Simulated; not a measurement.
## Convergence notes, G0W0 on BP (F-43m)

A 2-atom cell of BP (F-43m) from a materials database, relaxed with r2SCAN; one-shot G0W0 without spin-orbit coupling. Calculated for a static, non-magnetic cell.

```cif
data_structure
_symmetry_space_group_name_H-M 'F-43m'
_symmetry_Int_Tables_number 216
_cell_length_a 4.5366
_cell_length_b 4.5366
_cell_length_c 4.5366
_cell_angle_alpha 90.000
_cell_angle_beta 90.000
_cell_angle_gamma 90.000
_cell_volume 93.37
loop_
_atom_site_label
_atom_site_type_symbol
_atom_site_symmetry_multiplicity
_atom_site_Wyckoff_symbol
_atom_site_fract_x
_atom_site_fract_y
_atom_site_fract_z
_atom_site_occupancy
B1 B 4 a 0.00000 0.00000 0.00000 1
P1 P 4 d 0.25000 0.25000 0.75000 1
```

Gaps are read over the mesh points alone. G0W0 here is at a finite number of bands, screening cutoff and k mesh, not at the basis limit.
```json
{"start": "PBE", "potentials": "PAW", "frequency model": "contour deformation", "mesh": "6×6×6", "empty bands": "69", "screening cutoff (eV)": "120", "Kohn-Sham gap (eV)": "1.33", "G0W0 gap (eV)": "1.94"}
{"start": "PBE", "potentials": "PAW", "frequency model": "contour deformation", "mesh": "6×6×6", "empty bands": "172", "screening cutoff (eV)": "220", "Kohn-Sham gap (eV)": "1.33", "G0W0 gap (eV)": "2.04"}
{"start": "PBE", "potentials": "PAW", "frequency model": "contour deformation", "mesh": "6×6×6", "empty bands": "317", "screening cutoff (eV)": "300", "Kohn-Sham gap (eV)": "1.33", "G0W0 gap (eV)": "2.06"}
{"start": "HSE06", "potentials": "PAW", "frequency model": "contour deformation", "mesh": "6×6×6", "empty bands": "172", "screening cutoff (eV)": "220", "Kohn-Sham gap (eV)": "2.06", "G0W0 gap (eV)": "2.34"}
{"start": "r2SCAN", "potentials": "PAW", "frequency model": "contour deformation", "mesh": "6×6×6", "empty bands": "172", "screening cutoff (eV)": "220", "Kohn-Sham gap (eV)": "1.50", "G0W0 gap (eV)": "2.15"}
{"start": "PBE0", "potentials": "PAW", "frequency model": "contour deformation", "mesh": "6×6×6", "empty bands": "172", "screening cutoff (eV)": "220", "Kohn-Sham gap (eV)": "2.76", "G0W0 gap (eV)": "2.49"}
{"start": "PBE", "potentials": "PAW", "frequency model": "Godby-Needs pole", "mesh": "6×6×6", "empty bands": "172", "screening cutoff (eV)": "220", "Kohn-Sham gap (eV)": "1.33", "G0W0 gap (eV)": "1.99"}
{"start": "PBE", "potentials": "PAW", "frequency model": "contour deformation", "mesh": "10×10×10", "empty bands": "37", "screening cutoff (eV)": "80", "Kohn-Sham gap (eV)": "1.24", "G0W0 gap (eV)": "1.78"}
{"start": "PBE", "potentials": "norm-conserving", "frequency model": "contour deformation", "mesh": "6×6×6", "empty bands": "172", "screening cutoff (eV)": "220", "Kohn-Sham gap (eV)": "1.34", "G0W0 gap (eV)": "2.03"}
```

G0W0 moves the gap on the mesh from 1.33 eV (PBE) to 2.06 eV (Γ to X). Renormalisation factors Z lie between 0.76 and 0.81.

Raising bands and cutoff together moves the gap by +0.10 eV (120 to 220 eV), then +0.02 eV (220 to 300 eV); the last step is small, which bounds nothing strictly. Starting from HSE06 (2.06 eV against PBE's 1.33 eV) gives 2.34 eV, +0.30 eV from G0W0@PBE at the same screening cutoff. Starting from r2SCAN (1.50 eV against PBE's 1.33 eV) gives 2.15 eV, +0.11 eV from G0W0@PBE at the same screening cutoff. Starting from PBE0 (2.76 eV against PBE's 1.33 eV) gives 2.49 eV, +0.45 eV from G0W0@PBE at the same screening cutoff. The Godby-Needs plasmon pole differs from contour deformation by -0.05 eV. Norm-conserving potentials (wave cutoff 1116 eV against 420 eV) shift the quasiparticle gap by -0.01 eV and the PBE gap by +0.01 eV. r2SCAN runs take a wave cutoff of 500 eV.

Timing: 9 timed runs behind this (inputs of 2 atoms) took 6.8 s to 2.2 min of wall time each (median 13 s), on one NVIDIA H100 GPU, with 4 threads of AMD EPYC 7R13 (Zen 3). The hosts were shared, so the times are rough. The program was a development build.
